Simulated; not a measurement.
## Band structure of TaRu

```
CELL_PARAMETERS angstrom
3.18700 0.00000 0.00000
0.00000 3.18700 0.00000
0.00000 0.00000 3.18700
ATOMIC_POSITIONS crystal
Ta 0.50000 0.50000 0.50000
Ru 0.00000 0.00000 0.00000
```

Atoms are numbered in the order listed.

The geometry is COD entry 1537690, unchecked; take it as a test cell.

Spin polarisation is left out, and whether a magnetic state lies lower isn't shown here.

Spin–orbit coupling is left out, though it moves levels of the heavy atoms by tenths of an eV or more.

Level of theory: DFT, PBE, all-electron LAPW, scalar-relativistic.

Numerical set-up: a Γ-centred 13×13×13 k mesh, Fermi–Dirac smearing of 0.03 eV, basis error target 0.25 meV/atom, no spin polarisation.

Points in fractions of the reciprocal vectors of this cell: Γ (0, 0, 0), X (0, 0.5, 0), M (0.5, 0.5, 0), R (0.5, 0.5, 0.5). The path joins them by straight lines in the order Γ–X–M–Γ–R–X–R–M; legs that retrace an earlier one aren't tabulated. Energies are in eV from the Fermi level.

Task: Metal or insulator at this level of theory?

Result: No gap opens: metallic or semimetallic.

Task: Tabulate bands 34 to 41, counted from the lowest band of the run, along the path.

Result: 
```json
{"k (1/Å)": "0.00", "point": "Γ", "band 34": "-5.83", "band 35": "-2.37", "band 36": "-2.37", "band 37": "-2.37", "band 38": "0.96", "band 39": "0.96", "band 40": "3.96", "band 41": "3.96"}
{"k (1/Å)": "0.25", "point": "", "band 34": "-5.58", "band 35": "-2.40", "band 36": "-2.40", "band 37": "-2.26", "band 38": "0.58", "band 39": "1.10", "band 40": "2.98", "band 41": "2.98"}
{"k (1/Å)": "0.49", "point": "", "band 34": "-4.97", "band 35": "-2.43", "band 36": "-2.43", "band 37": "-1.96", "band 38": "-0.40", "band 39": "1.33", "band 40": "1.49", "band 41": "1.49"}
{"k (1/Å)": "0.74", "point": "", "band 34": "-4.40", "band 35": "-2.41", "band 36": "-2.41", "band 37": "-1.59", "band 38": "-1.59", "band 39": "0.38", "band 40": "0.38", "band 41": "1.10"}
{"k (1/Å)": "0.99", "point": "X", "band 34": "-3.82", "band 35": "-2.37", "band 36": "-2.37", "band 37": "-2.34", "band 38": "-1.40", "band 39": "-0.04", "band 40": "-0.04", "band 41": "0.76"}
{"k (1/Å)": "1.23", "point": "", "band 34": "-3.71", "band 35": "-2.81", "band 36": "-2.69", "band 37": "-2.22", "band 38": "-1.25", "band 39": "-0.12", "band 40": "0.97", "band 41": "1.12"}
{"k (1/Å)": "1.48", "point": "", "band 34": "-3.33", "band 35": "-3.19", "band 36": "-2.90", "band 37": "-2.04", "band 38": "-0.13", "band 39": "0.02", "band 40": "1.56", "band 41": "2.46"}
{"k (1/Å)": "1.73", "point": "", "band 34": "-3.84", "band 35": "-3.82", "band 36": "-1.53", "band 37": "-0.52", "band 38": "-0.07", "band 39": "1.12", "band 40": "1.31", "band 41": "3.71"}
{"k (1/Å)": "1.97", "point": "M", "band 34": "-4.03", "band 35": "-4.03", "band 36": "-0.39", "band 37": "0.06", "band 38": "0.47", "band 39": "0.47", "band 40": "1.57", "band 41": "4.00"}
{"k (1/Å)": "2.32", "point": "", "band 34": "-3.82", "band 35": "-3.45", "band 36": "-2.07", "band 37": "-1.44", "band 38": "0.15", "band 39": "0.96", "band 40": "1.12", "band 41": "3.01"}
{"k (1/Å)": "2.67", "point": "", "band 34": "-4.01", "band 35": "-3.26", "band 36": "-2.65", "band 37": "-2.10", "band 38": "-0.05", "band 39": "0.44", "band 40": "1.09", "band 41": "1.25"}
{"k (1/Å)": "3.02", "point": "", "band 34": "-5.35", "band 35": "-2.64", "band 36": "-2.46", "band 37": "-1.98", "band 38": "0.58", "band 39": "0.98", "band 40": "2.10", "band 41": "2.13"}
{"k (1/Å)": "3.37", "point": "Γ", "band 34": "-5.83", "band 35": "-2.37", "band 36": "-2.37", "band 37": "-2.37", "band 38": "0.96", "band 39": "0.96", "band 40": "3.96", "band 41": "3.96"}
{"k (1/Å)": "3.79", "point": "", "band 34": "-5.21", "band 35": "-2.71", "band 36": "-2.71", "band 37": "-1.84", "band 38": "0.77", "band 39": "0.77", "band 40": "1.06", "band 41": "2.98"}
{"k (1/Å)": "4.22", "point": "", "band 34": "-3.85", "band 35": "-3.60", "band 36": "-3.52", "band 37": "-3.52", "band 38": "0.93", "band 39": "0.93", "band 40": "1.86", "band 41": "1.86"}
{"k (1/Å)": "4.65", "point": "", "band 34": "-3.88", "band 35": "-3.29", "band 36": "-2.97", "band 37": "-2.97", "band 38": "0.15", "band 39": "0.15", "band 40": "3.08", "band 41": "3.08"}
{"k (1/Å)": "5.07", "point": "R", "band 34": "-3.75", "band 35": "-2.94", "band 36": "-2.94", "band 37": "-2.94", "band 38": "-0.31", "band 39": "-0.31", "band 40": "4.18", "band 41": "4.18"}
{"k (1/Å)": "5.42", "point": "", "band 34": "-3.78", "band 35": "-3.27", "band 36": "-2.94", "band 37": "-2.41", "band 38": "-0.17", "band 39": "0.06", "band 40": "3.10", "band 41": "3.78"}
{"k (1/Å)": "5.77", "point": "", "band 34": "-3.73", "band 35": "-3.69", "band 36": "-3.03", "band 37": "-2.27", "band 38": "0.11", "band 39": "0.41", "band 40": "1.13", "band 41": "3.35"}
{"k (1/Å)": "6.12", "point": "", "band 34": "-3.83", "band 35": "-3.32", "band 36": "-2.53", "band 37": "-2.41", "band 38": "-0.81", "band 39": "0.19", "band 40": "0.34", "band 41": "2.27"}
{"k (1/Å)": "6.47", "point": "X", "band 34": "-3.82", "band 35": "-2.37", "band 36": "-2.37", "band 37": "-2.34", "band 38": "-1.40", "band 39": "-0.04", "band 40": "-0.04", "band 41": "0.76"}
{"k (1/Å)": "7.86", "point": "R", "band 34": "-3.75", "band 35": "-2.94", "band 36": "-2.94", "band 37": "-2.94", "band 38": "-0.31", "band 39": "-0.31", "band 40": "4.18", "band 41": "4.18"}
{"k (1/Å)": "8.11", "point": "", "band 34": "-3.92", "band 35": "-3.59", "band 36": "-2.45", "band 37": "-2.45", "band 38": "-0.32", "band 39": "-0.09", "band 40": "3.48", "band 41": "4.15"}
{"k (1/Å)": "8.35", "point": "", "band 34": "-4.05", "band 35": "-4.05", "band 36": "-1.42", "band 37": "-1.42", "band 38": "-0.35", "band 39": "0.09", "band 40": "2.44", "band 41": "4.09"}
{"k (1/Å)": "8.60", "point": "", "band 34": "-4.05", "band 35": "-4.05", "band 36": "-0.37", "band 37": "-0.23", "band 38": "-0.23", "band 39": "0.08", "band 40": "1.78", "band 41": "4.03"}
{"k (1/Å)": "8.85", "point": "M", "band 34": "-4.03", "band 35": "-4.03", "band 36": "-0.39", "band 37": "0.06", "band 38": "0.47", "band 39": "0.47", "band 40": "1.57", "band 41": "4.00"}
```

Time and hardware: the run behind this (2 atoms in its input) took 45 s on one thread (processor not recorded). The program was a development build.
